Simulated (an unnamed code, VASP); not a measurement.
# InP in two plane-wave programs

Wanted: the spread between two codes on one cell, functional and k mesh. Of the first pair: The structure shown is the start of the unnamed-code relaxation below; VASP solves that cell, so the two are compared at the walk's first step.

Method: plane waves, with VASP 6.6.1 beside it; LDA, in the unnamed code.

## Step 1: The starting structure

Symmetry: Imm2, No. 44, orthorhombic system. Conventional cell: a = 4.079 Å, b = 4.120 Å, c = 5.827 Å, α = 90.00°, β = 90.00°, γ = 90.00°. P has 4 In at 2.51 to 2.52 Å nearest. Nearest to In lie 4 P at 2.51 to 2.52 Å. Farther neighbours are not listed.

## Step 2: unnamed code: relaxation, LDA

The unnamed code runs on its PAW soft_1 files.

The two programs are compared at the cell with which this relaxation starts, whose forces are those of its first step.

File input.yaml:

```yaml
crystal:
  lattice:
    - [-0.0145674531, 2.898923176, 2.9134906291]
    - [2.898923176, -0.0145674531, 2.9134906291]
    - [2.8843557228, 2.8843557228, 0.0]
  atoms:
    - { symbol: P, position: [0.75, 0.75, 0.75] }
    - { symbol: In, position: [0.0, 0.0, 0.0] }
  conventional_axes: [[0, 0, 1], [1, -1, 0], [1, 1, -1]]
kpoints:
  mp_grid: { grid: [20, 20, 20] }
hamiltonian:
  xc: lda
  pseudopotentials: { kind: paw, paw: { folder: soft_1 }, xc_functional: pbe }
scf:
  occupations: { method: gaussian, width: 0.02 }
output:
  forces: true
  stress: true
  eigenvalues: true
relax:
  adjacent_minimum: "off"
  f_tol: 0.001
  max_steps: 60
  cell: { stress_tol: 0.01, fix: [a, angles] }
```

Launch:

```sh
$ dft run input.yaml --threads 4 --pin off --max-ram 10240MiB --backend cpu --events-out ev --progress --plain --runs-dir out
```

Numbers of over 12 decimals in the logs are rounded to 6 here.

The log of the run:

```text
Engine: dft, aarch64-unknown-linux-gnu
Pseudopotentials: kind: paw
Pseudopotential: P, paw, valence charge 5, recommended cutoff 420 eV (normal), soft_1/P.paw
Pseudopotential: In, paw, valence charge 13, recommended cutoff 420 eV (normal), soft_1/In.paw
Functional definition: SPW92
  exchange = slater_x
  correlation = pw_c
Crystal: 2 atoms, lattice volume = 48.967 Å³
Basis set: ecut = 420 eV, 941 PW (Γ)
Bands: 13, of which v1, the nominal top of the filled ones, is band 9 counted from 1 (8 counted from 0)
Symmetry: 4 space group operations
Space group: Imm2 (ITA 44), of the structure as read, at distance tolerance 3.7e-5 Å
k-points: 1166 of 8000 (time reversal used)
Non-local potential: P, projectors of the file, l = 0: 2, l = 1: 2, l = 2: 1
Non-local potential: In, projectors of the file, l = 0: 2, l = 1: 2, l = 2: 2, l = 3: 1
PAW form: soft (Blöchl's): semilocal exchange-correlation on the pseudo side does not see the compensation charge
PAW frozen core: P, regenerated for the run's functional, and the local potential with it (the file was generated under x = pbe(κ = 0.804, μ = 0.219515), c = pbe(β = 0.066725))
PAW frozen core: In, regenerated for the run's functional, and the local potential with it (the file was generated under x = pbe(κ = 0.804, μ = 0.219515), c = pbe(β = 0.066725))
PAW one-centre angular grid: P, 110 points (default); XC on 64 Gauss nodes
PAW one-centre angular grid: In, 590 points (default); XC on 64 Gauss nodes
Initial density: superposition of atomic densities (chi_scale 0.1, normalization cell, long waves kept (reshape's long-wave potential 0.00 eV rms))
Initial wavefunctions: pseudopotential atomic-orbital guess
Functional: x = slater, c = lda
SCF iter   1: F=—  HF=-6183.865947 eV  |F-HF|=—  |Δ(HF+E_count)|=         —  Δρ=3.34e-2  dr2=8.04e-1  ethr=3.10e-3  ⟨swp⟩=6.4  Hψ=104822  notcnv=0
preconditioner: auto → none  [insulator: Δε(μ)=0.940 eV  Ē_g=14.487 eV  σ=0.020 eV  W_gap=1.00  n_scr=14 (ndim 8)  ℏωp=22.5 eV  f_vac=0.000  D(μ)=0.00/eV (n_scr^D=0)  ε∞_Penn≈3.4]
SCF iter   2: F=—  HF=-6183.625031 eV  |F-HF|=—  |Δ(HF+E_count)|=   2.41e-1  Δρ=1.54e-2  dr2=9.06e-2  ethr=3.10e-3  ⟨swp⟩=3.6  Hψ=39658  notcnv=0
SCF iter   3: F=—  HF=-6183.605053 eV  |F-HF|=—  |Δ(HF+E_count)|=   2.00e-2  Δρ=5.85e-3  dr2=1.21e-2  ethr=5.03e-4  ⟨swp⟩=2.5  Hψ=25664  notcnv=0
SCF iter   4: F=—  HF=-6183.602524 eV  |F-HF|=—  |Δ(HF+E_count)|=   2.53e-3  Δρ=7.34e-4  dr2=1.27e-4  ethr=6.71e-5  ⟨swp⟩=3.1  Hψ=30151  notcnv=0
SCF iter   5: F=—  HF=-6183.602495 eV  |F-HF|=—  |Δ(HF+E_count)|=   2.94e-5  Δρ=1.41e-4  dr2=5.68e-6  ethr=7.03e-7  ⟨swp⟩=2.0  Hψ=25673  notcnv=0
SCF iter   6: F=—  HF=-6183.602493 eV  |F-HF|=—  |Δ(HF+E_count)|=   1.99e-6  Δρ=1.87e-5  dr2=1.47e-7  ethr=3.16e-8  ⟨swp⟩=3.0  Hψ=27740  notcnv=0
SCF iter   7: F=-6183.602493 eV  HF=-6183.602493 eV  |F-HF|=2.99e-9  |Δ(HF+E_count)|=   1.76e-8  Δρ=2.55e-6  dr2=3.89e-9  ethr=5.56e-10  ⟨swp⟩=7.1  Hψ=78943  notcnv=0
SCF 1 converged in 7 iterations: F = -6183.602493 eV  dr2 = 3.89e-9
  greatest PAW one-centre occupation: 0.982 electrons in one spin orbital (limit 2), on the In atom at site 1 (counted from 0), in its partial waves of l = 2
relax step   1: F+E_penalty+E_count = -6183.60249302 eV  Δ(F+E_penalty+E_count) = +0.000e0 eV  max|allowed force component| = 8.853e-2 eV/Å  Δτ_max = 0.0000 Å  P = +0.740 GPa  Ω = 48.967 Å³  fix = [a, alpha, beta, gamma]  reactions: a +1.573 GPa  (7 SCF iters, dr2 threshold 1.00e-7 eV, accepted)
[...]
relax step   2: F+E_penalty+E_count = -6183.60340120 eV  Δ(F+E_penalty+E_count) = -9.082e-4 eV  max|allowed force component| = 3.920e-3 eV/Å  Δτ_max = 0.0054 Å  P = +0.280 GPa  Ω = 49.266 Å³  energy of the carried Pulay correction = -3.130e-5 eV  fix = [a, alpha, beta, gamma]  reactions: a +0.946 GPa  (4 SCF iters, dr2 threshold 2.00e-7 eV, accepted)
[...]
relax step   3: F+E_penalty+E_count = -6183.60341747 eV  Δ(F+E_penalty+E_count) = -1.627e-5 eV  max|allowed force component| = 5.237e-4 eV/Å  Δτ_max = 0.0002 Å  P = +0.313 GPa  Ω = 49.243 Å³  energy of the carried Pulay correction = -2.895e-5 eV  fix = [a, alpha, beta, gamma]  reactions: a +0.937 GPa  (4 SCF iters, dr2 threshold 2.66e-8 eV, accepted)
[...]
relax step   4: F+E_penalty+E_count = -6183.60344738 eV  Δ(F+E_penalty+E_count) = -2.991e-5 eV  max|allowed force component| = 5.268e-4 eV/Å  Δτ_max = 0.0000 Å  P = +0.314 GPa  Ω = 49.243 Å³  fix = [a, alpha, beta, gamma]  reactions: a +0.937 GPa  stress off target by 5.43e-3 GPa on what of the cell is left free  SCF on the basis re-selected at this cell (its energy is not comparable with the rows above)  (6 SCF iters)
basis re-selected at this cell: Δ(F+E_penalty+E_count) = -2.991e-5 eV, ΔP = +0.000 GPa vs the last step (what re-selecting the basis moved, of the pressure what is left beyond the Pulay correction that the steps carried, after the strain that the cell walked since its last selection, with what the two solves' SCF thresholds leave and, on support functions, any second-order correction that the steps lacked; it is no m [...]
SCF converged after 6 iterations
Free energy (F): -6183.603447 eV
Harris-Foulkes:  -6183.603447 eV  (|F-HF|=2.73e-12)
Internal energy: -6183.603447 eV  (E = F + TS)
E sigma→0 (E₀):  -6183.603447 eV
Fermi energy:    7.380790 eV
--- Per-component energies (eV) ---
  E_band       = -52.322674
  E_kinetic    = 289.306802
  E_local      = -1322.480644  (includes V_loc(G=0)·N_el)
  E_nonlocal   = 363.963122
  E_hartree    = 528.314647
  E_xc         = -214.208692
  E_vxc        = -151.862947  (∫ρ·V_xc dr)
  E_paw        = -4599.233786  (= ΣΔE_a)
  E_vpaw       = -287.878394  (= ΣTr[D̂ρ^β])
  E_aug_tail   = 0.000084  (compensation charges beyond the density's cutoff)
  E_ewald      = -1229.666867
  E_core_change = 0.401886  (= ΣΔE_core)
  E_smearing   = -0.000000  (= −TS)
  E_closure    = 0.000000  (closes the sum)
  Σ components = -6183.603447   (vs F -6183.603447, Δ=0.00e0)
--- Forces (eV/Å), atoms counted from 1 ---
  atom   1  P      0.00000000     0.00000000     0.00052678
  atom   2  In    -0.00000000    -0.00000000    -0.00052683
  max |Σ_I F_I| component: 4.39e-8 eV/Å
--- Stress (GPa, compression-positive) ---
        0.467928       0.469183      -0.000000
        0.469183       0.467928      -0.000000
       -0.000000      -0.000000       0.005427
  P = ⅓ Tr σ = 0.3138 GPa (3.138 kbar)
--- Band table (eV; the first three rows and the last of 1166) ---
  k-point 0: bands = [... 5 lower, -4.6535, 7.0210, 7.0374, 7.1090, 7.6525, 10.9529, 11.0276, 11.0666]
  k-point 1: bands = [... 5 lower, -4.6230, 6.5965, 7.0023, 7.0172, 8.0345, 11.0068, 11.0493, 11.0985]
  k-point 2: bands = [... 5 lower, -4.5324, 5.8617, 6.9057, 6.9148, 8.4598, 11.1109, 11.1542, 11.2392]
  k-point 1165: bands = [... 5 lower, -2.1577, 1.0414, 4.6076, 4.7200, 8.6474, 9.2452, 16.1080, 16.6133]
--- Relaxed structure (3 steps of the walk, 3 accepted, 1 SCFs on fresh bases) ---
  F+E_penalty+E_count = -6183.60344738 eV   max|allowed force component| = 5.268e-4 eV/Å   (the final SCF, on the basis selected at the relaxed cell)
  cell:  # Å, volume = 49.2433 Å³
    - [-0.014909, 2.899265, 2.929226]
    - [2.899265, -0.014909, 2.929226]
    - [2.884356, 2.884356, -4.949975790147337e-11]
  atoms:
    - { symbol: P, position: [0.749101, 0.749101, 0.750899] }
    - { symbol: In, position: [0.000899358, 0.000899358, -0.000899358] }
```

It took 71 s on 4 threads of Arm Neoverse V2, shared host; peak memory 1.1 GiB.

Reading the cycles: dr2 is the Hartree energy of the density residual (eV), the measure of convergence; HF is the Harris–Foulkes estimate of the energy, which meets the free energy F at convergence.

## Step 3: VASP: single point, LDA, start cell, pair 1

The same cell, functional (in two slightly different forms), mesh and smearing now go to VASP, with its own data sets.

Lines of VASP's logs that name or quote its potential files are left out.

File INCAR:

```
SYSTEM = InP
PREC = Accurate
ENCUT = 400
EDIFF = 1E-06
NELM = 120
ISMEAR = 0
SIGMA = 0.02
LREAL = .FALSE.
ALGO = Normal
GGA = CA
NBANDS = 15
LORBIT = 11
LWAVE = .FALSE.
LCHARG = .FALSE.
ISIF = 2
LASPH = .TRUE.
GGA_COMPAT = .FALSE.
EFERMI = MIDGAP
KPAR = 2
```

File POSCAR:

```
InP
1.0
   -0.0145670000      2.8989230000      2.9134910000
    2.8989230000     -0.0145670000      2.9134910000
    2.8843560000      2.8843560000      0.0000000000
P In
1 1
Direct
    0.7499999142      0.7499999142      0.7500000858
    0.0000000000      0.0000000000      0.0000000000
```

File KPOINTS:

```
Automatic mesh
0
Gamma
20 20 20
0 0 0
```

PAW data sets: P and In_d (LDA family, release 64).

Launch:

```sh
$ mpirun -np 2 vasp_std
```

The log of the run:

```text
[banner, memory and clock lines left out]
running    2 mpi-ranks, on    1 nodes
 distrk:  each k-point on    1 cores,    2 groups
 distr:  one band on    1 cores,    1 groups

 POSCAR found type information on POSCAR P In
 POSCAR found :  2 types and       2 ions
 LDA part: xc-table for (Slater(with rela. corr.)+CA(PZ))
 , standard interpolation
 POSCAR, INCAR and KPOINTS ok, starting setup
 FFT: planning ... GRIDC
 FFT: planning ... GRID_SOFT
 FFT: planning ... GRID
 WAVECAR not read
 entering main loop
       N       E                     dE             d eps       ncg     rms          rms(c)
DAV:   1     0.102255911998E+03    0.10226E+03   -0.73154E+03 35396   0.112E+03
DAV:   2    -0.329381852418E+01   -0.10555E+03   -0.10146E+03 38676   0.279E+02
DAV:   3    -0.994004498054E+01   -0.66462E+01   -0.66159E+01 45172   0.743E+01
DAV:   4    -0.101125046618E+02   -0.17246E+00   -0.17240E+00 44650   0.131E+01
DAV:   5    -0.101207214995E+02   -0.82168E-02   -0.82167E-02 52638   0.239E+00    0.608E+00
DAV:   6    -0.972160806506E+01    0.39911E+00   -0.61488E-01 55991   0.138E+01    0.363E+00
DAV:   7    -0.967743251129E+01    0.44176E-01   -0.15613E-01 49884   0.338E+00    0.120E+00
DAV:   8    -0.967221613070E+01    0.52164E-02   -0.14318E-02 46609   0.147E+00    0.416E-01
DAV:   9    -0.967196616119E+01    0.24997E-03   -0.11429E-03 48358   0.398E-01    0.189E-01
DAV:  10    -0.967199631598E+01   -0.30155E-04   -0.16110E-04 55720   0.161E-01    0.116E-01
DAV:  11    -0.967199940473E+01   -0.30887E-05   -0.32202E-05 55305   0.917E-02    0.719E-02
DAV:  12    -0.967199699190E+01    0.24128E-05   -0.54020E-06 44794   0.202E-02    0.125E-02
DAV:  13    -0.967199696700E+01    0.24896E-07   -0.41203E-07 26905   0.364E-03
   1 F= -.96719970E+01 E0= -.96719970E+01  d E =-.128693-114
```

OUTCAR, selected parts (step 3):

```text
ion  position               nearest neighbor table
   1  0.750  0.750  0.750-   2 2.51   2 2.51   2 2.52   2 2.52
   2  0.000  0.000  0.000-   1 2.51   1 2.51   1 2.52   1 2.52

  LATTYP: Found a body centered orthorhombic cell.
 ALAT       =     4.0790953739
 B/A-ratio  =     1.0101006949
 C/A-ratio  =     1.4284985924

 Subroutine GETGRP returns: Found  4 space group operations
 (whereof  4 operations were pure point group operations)

The static configuration has the point symmetry C_2v.

 Found   1166 irreducible k-points:

   k-points           NKPTS =   1166   k-points in BZ     NKDIM =   1166   number of bands    NBANDS=     15

   dimension x,y,z NGX =    28 NGY =   28 NGZ =   28
   dimension x,y,z NGXF=    56 NGYF=   56 NGZF=   56

   ENCUT  =  400.0 eV  29.40 Ry    5.42 a.u.   6.70  6.70  6.65*2*pi/ulx,y,z

   NELECT =      18.0000    total number of electrons

 k-points in reciprocal lattice and weights: Automatic mesh
   0.00000000  0.00000000  0.00000000       0.000
   0.05000000  0.00000000  0.00000000       0.001
   0.10000000  0.00000000  0.00000000       0.001
   0.15000000  0.00000000  0.00000000       0.001
   0.20000000  0.00000000  0.00000000       0.001
   0.25000000  0.00000000  0.00000000       0.001
   0.30000000  0.00000000  0.00000000       0.001
   0.35000000  0.00000000  0.00000000       0.001
   0.40000000  0.00000000  0.00000000       0.001
[...]
0.25000000  0.25000000  0.50000000       0.000
  -0.25000000  0.25000000  0.50000000       0.000

 average (electrostatic) potential at core
       1 -83.7295       2 -94.9623

 E-fermi :   5.6580

 k-point     1 :       0.0000    0.0000    0.0000
  band No.  band energies     occupation
    ...
      5      -8.7603      2.00000
      6      -6.4217      2.00000
      7       5.2991      2.00000
      8       5.3095      2.00000
      9       5.3407      2.00000
     10       5.9754      0.00000
     11       9.2091      0.00000
     12       9.2865      0.00000
     13       9.3448      0.00000
     14      13.7337      0.00000
    ...

 k-point     2 :       0.0500    0.0000    0.0000
  band No.  band energies     occupation
    ...
      5      -8.7603      2.00000
      6      -6.3915      2.00000
      7       4.8375      2.00000
      8       5.2677      2.00000
      9       5.3058      2.00000
     10       6.3481      0.00000
     11       9.2302      0.00000
     12       9.3252      0.00000
     13       9.3968      0.00000
     14      13.8972      0.00000
    ...

 k-point     3 :       0.1000    0.0000    0.0000
  band No.  band energies     occupation
    ...
      5      -8.7603      2.00000
      6      -6.3018      2.00000
      7       4.0944      2.00000
      8       5.1711      2.00000
      9       5.2094      2.00000
     10       6.7853      0.00000
     11       9.3162      0.00000
     12       9.4571      0.00000
     13       9.5386      0.00000
     14      14.2317      0.00000
    ...

  Total        0.2535829      0.2535829      0.1857339      0.2321883      0.0000000      0.0000000
  in kB        8.2970642      8.2970642      6.0770900      7.5970472      0.0000000      0.0000000
  external PRESSURE =       7.5570728 kB  Pullay stress =       0.0000000 kB

  energy-cutoff  :      400.00
  volume of cell :       48.97
      direct lattice vectors                 reciprocal lattice vectors
    -0.014567000  2.898923000  2.913491000    -0.171615485  0.171615485  0.171615426
     2.898923000 -0.014567000  2.913491000     0.171615485 -0.171615485  0.171615426
     2.884356000  2.884356000  0.000000000     0.173348921  0.173348921 -0.171615426

 POSITION                                       TOTAL-FORCE (eV/Angst)
 -----------------------------------------------------------------------------------
      4.32653      4.32653      4.37024         0.000000      0.000000     -0.088283
      0.00000      0.00000      0.00000        -0.000000     -0.000000      0.088283
 -----------------------------------------------------------------------------------
    total drift:                                0.000000      0.000000      0.000113

  FREE ENERGIE OF THE ION-ELECTRON SYSTEM (eV)
  ---------------------------------------------------
  free  energy   TOTEN  =        -9.6719969670 eV

  energy  without entropy=       -9.6719969670  energy(sigma->0) =       -9.67199697

 total charge
# of ion       s       p       d       tot
------------------------------------------
    1        1.034   1.499   0.000   2.533
    2        0.847   0.813   9.900  11.561
--------------------------------------------------
tot          1.881   2.312   9.900  14.094

[... 3 further parts left out ...]
```

The run ends at a pressure of 0.76 GPa, with forces up to 0.088 eV/Å.

## Step 4: Differences

Known differences besides the potentials themselves: the two LDA forms differ slightly; the cutoff is 420 eV in the unnamed code and 400 eV in VASP; VASP's log shows a relativistic correction to its local exchange, the unnamed code's none. Total energies have different zeros and are not compared.

Forces (eV/Å; atoms numbered as in POSCAR):

```tsv
atom	unnamed code x, y, z	VASP x, y, z
P1	0.000, 0.000, -0.089	0.000, 0.000, -0.088
In2	0.000, 0.000, 0.089	0.000, 0.000, 0.088
```

The forces differ by 0.1 meV/Å r.m.s., which is 0.3 % of the r.m.s. force of 0.051 eV/Å (both taken over all components).

## Step 5: unnamed code: relaxation, LDA

This run makes the geometry at which the two programs are then compared. The cell compared in this pair holds 49.24 Å³, against 48.97 Å³ for the pair before.

The structure compared here is the end of the unnamed-code relaxation.

This is the run of step 2 again, met here at its other cell.

## Step 6: VASP: single point, LDA, cell relaxed in part, pair 2

The same cell, functional (in two slightly different forms), mesh and smearing now go to VASP, with its own data sets.

Changes to INCAR since step 3:

```diff
@@ -2,3 +2,3 @@
 PREC = Accurate
-ENCUT = 400
+ENCUT = 500
 EDIFF = 1E-06
```

File POSCAR:

```
InP
1.0
   -0.0149092594      2.8992649822      2.9292257257
    2.8992649822     -0.0149092594      2.9292257257
    2.8843557228      2.8843557228      0.0000000000
P In
1 1
Direct
    0.7491006422      0.7491006422      0.7508993578
    0.0008993578      0.0008993578      0.9991006422
```

KPOINTS is that of step 3.

Launch:

```sh
$ mpirun -np 2 vasp_std
```

The log of the run:

```text
[... set-up lines as in an earlier step ...]
 entering main loop
       N       E                     dE             d eps       ncg     rms          rms(c)
DAV:   1     0.111404992058E+03    0.11140E+03   -0.83422E+03 35204   0.132E+03
DAV:   2    -0.234791903845E+01   -0.11375E+03   -0.10920E+03 38214   0.308E+02
DAV:   3    -0.990594220690E+01   -0.75580E+01   -0.75167E+01 45186   0.799E+01
DAV:   4    -0.101090657310E+02   -0.20312E+00   -0.20304E+00 44341   0.142E+01
[...]
DAV:  11    -0.967321757333E+01   -0.33953E-05   -0.30039E-05 55340   0.873E-02    0.691E-02
DAV:  12    -0.967321521793E+01    0.23554E-05   -0.52395E-06 45109   0.212E-02    0.125E-02
DAV:  13    -0.967321518968E+01    0.28251E-07   -0.38331E-07 26989   0.365E-03
   1 F= -.96732152E+01 E0= -.96732152E+01  d E =-.900394E-95
```

[end of part 1 of 2]

[Lines on the potential files, build, host, timing and source positions are cut from VASP's logs without a mark.]

[Logs are printed without paths, hosts, clocks, repeated set-up lines and the standing remarks that a program may print on its own settings, such as how far it seeks lower states.]

[Hosts, paths, dates, database ids (printed as entryN), source tags and the programs' standing remarks are cut or masked in the printed files.]

[VASP runs that did not converge can be left out without a line of their own.]
